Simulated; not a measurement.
# YF₃: field gradients at two levels of theory

Cell: a computed structure from the Materials Project (it need not be an observed phase), atoms as given.

```cif
data_YF3
_symmetry_space_group_name_H-M 'Pnma'
_symmetry_Int_Tables_number 62
_cell_length_a 6.3882
_cell_length_b 6.8562
_cell_length_c 4.3554
_cell_angle_alpha 90.000
_cell_angle_beta 90.000
_cell_angle_gamma 90.000
loop_
_atom_site_label
_atom_site_type_symbol
_atom_site_symmetry_multiplicity
_atom_site_Wyckoff_symbol
_atom_site_fract_x
_atom_site_fract_y
_atom_site_fract_z
Y Y 4 c 0.6308 0.7500 0.9367
F5 F 8 d 0.1655 0.4371 0.3814
F9 F 4 c 0.5218 0.2500 0.5860
```

One atom of each set is listed.

First run. The numbers come from a DFT calculation (PBE, plane waves and PAW, scalar-relativistic, 420 eV cutoff, Γ-centred 3×3×5 k-points, Fermi–Dirac smearing 0.02 eV).

```csv
site,V_zz (10²¹ V/m²),η
Y,6.56,0.45
F5,-5.25,0.49
F9,-5.62,0.39
```

Second run. The same atoms and settings, except that the functional is r2SCAN and the cutoff is 500 eV.

Question: What does the second run give?

Answer: 

| site | V_zz | η | change of V_zz |
| --- | --- | --- | --- |
| Y | 6.78 | 0.44 | +0.22 |
| F5 | -5.00 | 0.46 | +0.25 |
| F9 | -5.34 | 0.34 | +0.28 |

The largest change of V_zz is on F9, from -5.62 to -5.34. In per cent, |V_zz| changes by +3 on Y, -5 on F (all sites that start above 0.5).

Without spin–orbit coupling (the program notes it for Y) the gradients can shift by some per cent, and by up to a factor of two, as the program warns.

Cost: of two timed runs behind this (inputs of 16 atoms), the shorter took 19 s of wall time and the longer 40 s, on one thread of Arm Neoverse V1. Launch command: `dft run input.yaml --threads 1 --pin off --max-ram 2560MiB --backend cpu --events-out ev --progress --plain --runs-dir out`. The hosts were shared, and the program was a development build.
